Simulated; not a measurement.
A plane-wave DFT run (scalar-relativistic PAW potentials unless the input names others): input and command.

```yaml
crystal:
  lattice:
    - [0.0, 2.6542328422, 2.6542328422]
    - [2.6542328422, 0.0, 2.6542328422]
    - [2.6542328422, 2.6542328422, 0.0]
  atoms:
    - { symbol: Ga, position: [0.0, 0.0, 0.0] }
    - { symbol: As, position: [0.75, 0.75, 0.75] }
basis:
  ecutwfc: 420
kpoints:
  mp_grid: { grid: [12, 12, 12] }
hamiltonian:
  xc: pbe
scf:
  occupations: { method: methfessel_paxton, width: 5.0 }
  max_iter: 60
output:
  forces: true
  eigenvalues: true
  stress: true
```

```bash
dft run input.yaml --threads 1 --pin off --max-ram 3072MiB --backend cpu --events-out ev --progress --plain --runs-dir out
```

Abridged log:
```
Basis set: ecut = 420 eV, 725 PW (Γ), exchange–correlation on 54×54×54 points (8 copies of the dense FFT grid, shifted against one another)
Bands: 32, of which v1, the nominal top of the filled ones, is band 14 counted from 1 (13 counted from 0)
Symmetry: 24 space group operations
k-points: 72 of 1728 (time reversal used)
SCF iter   1: F=—  HF=-8638.227261 eV  |F-HF|=—  |Δ(HF+E_count)|=         —  Δρ=8.79e-3  dr2=4.08e-2  ethr=1.77e-3  ⟨swp⟩=5.4  Hψ=10426  notcnv=0
SCF iter   2: F=—  HF=-8638.221300 eV  |F-HF|=—  |Δ(HF+E_count)|=   5.96e-3  S|Δr|=    0.00e0  Δρ=6.32e-3  dr2=1.78e-2  ethr=1.46e-4  ⟨swp⟩=1.0  Hψ=2880  notcnv=0
SCF iter   3: F=—  HF=-8638.220756 eV  |F-HF|=—  |Δ(HF+E_count)|=   5.44e-4  S|Δr|=    0.00e0  Δρ=3.56e-3  dr2=4.51e-3  ethr=6.37e-5  ⟨swp⟩=2.0  Hψ=2663  notcnv=0
SCF iter   4: F=—  HF=-8638.217579 eV  |F-HF|=—  |Δ(HF+E_count)|=   3.18e-3  S|Δr|=    0.00e0  Δρ=1.63e-3  dr2=7.01e-4  ethr=1.61e-5  ⟨swp⟩=2.1  Hψ=2742  notcnv=0
SCF iter   5: F=—  HF=-8638.217821 eV  |F-HF|=—  |Δ(HF+E_count)|=   2.42e-4  S|Δr|=    0.00e0  Δρ=5.29e-4  dr2=1.45e-4  ethr=2.50e-6  ⟨swp⟩=2.0  Hψ=3264  notcnv=0
SCF iter   6: F=—  HF=-8638.217848 eV  |F-HF|=—  |Δ(HF+E_count)|=   2.64e-5  S|Δr|=    0.00e0  Δρ=2.51e-4  dr2=2.67e-5  ethr=5.19e-7  ⟨swp⟩=2.0  Hψ=3366  notcnv=0
SCF iter   7: F=—  HF=-8638.217837 eV  |F-HF|=—  |Δ(HF+E_count)|=   1.02e-5  S|Δr|=    0.00e0  Δρ=1.92e-4  dr2=7.83e-6  ethr=9.54e-8  ⟨swp⟩=2.0  Hψ=3360  notcnv=0
SCF iter   8: F=—  HF=-8638.217837 eV  |F-HF|=—  |Δ(HF+E_count)|=  2.66e-10  S|Δr|=    0.00e0  Δρ=3.78e-5  dr2=3.32e-7  ethr=2.80e-8  ⟨swp⟩=2.0  Hψ=3075  notcnv=0
SCF iter   9: F=-8638.217837 eV  HF=-8638.217837 eV  |F-HF|=8.07e-9  |Δ(HF+E_count)|=   1.19e-7  S|Δr|=    0.00e0  Δρ=5.19e-6  dr2=1.52e-8  ethr=3.57e-10  ⟨swp⟩=6.1  Hψ=9682  notcnv=0
SCF 1 converged in 9 iterations: F = -8638.217837 eV  dr2 = 1.52e-8
SCF converged after 9 iterations
Stability not checked: this state was not tested for a lower state beside it, because cold or Methfessel-Paxton smearing, or corrected tetrahedra, fill the levels in a way that the test cannot read (fill_not_monotonic; see scf.lower_state_search)
Free energy (F): -8638.217837 eV
Harris-Foulkes:  -8638.217837 eV  (|F-HF|=8.07e-9)
Internal energy: -8639.277732 eV  (E = F + TS)
E sigma→0 (E₀):  -8638.482811 eV
Entropy (-TS):   1.059894 eV (529.947 meV/atom)
Fermi energy:    11.479173 eV
Step filling:    the computed levels leave a gap of 1.1153 eV = 0.2 smearing widths at the electron count; against every level under it full and every level over it empty, smearing changes F+E_penalty+E_count by +1021.896 meV and its σ→0 estimate by +756.923 meV
--- Forces (eV/Å), atoms counted from 1 ---
  atom   1  Ga     0.00000000     0.00000000     0.00000000
  atom   2  As     0.00000000     0.00000000     0.00000000
--- Stress (GPa, compression-positive) ---
       24.939163       0.000000       0.000000
        0.000000      24.939163       0.000000
        0.000000       0.000000      24.939163
  P = ⅓ Tr σ = 24.9392 GPa (249.392 kbar)
```

Find the fault.

The fault is a smearing of electronvolts (scf.occupations: {"method": "gaussian", "width": 0.02} → {"method": "methfessel_paxton", "width": 5.0}, the first being the value of the sound run). Setting it back cures it. The run converged all the same, with an energy at zero smearing 375 meV/atom above the reference's, pressure 24.94 GPa, largest force 0.000 eV/Å, gap on the mesh 1.12 eV, so convergence alone doesn't show that an input is right. A reference run on usual settings, whose relaxation ended at this geometry, converged, and the end of its own relaxation has pressure 25.00 GPa, largest force 0.000 eV/Å, gap on the mesh 1.05 eV (its cell was held, or driven to that pressure on purpose).

Time: 4.3 s on 1 thread of Intel(R) Xeon(R) 6975P-C (Granite Rapids) (shared host), peak memory 0.41 GiB.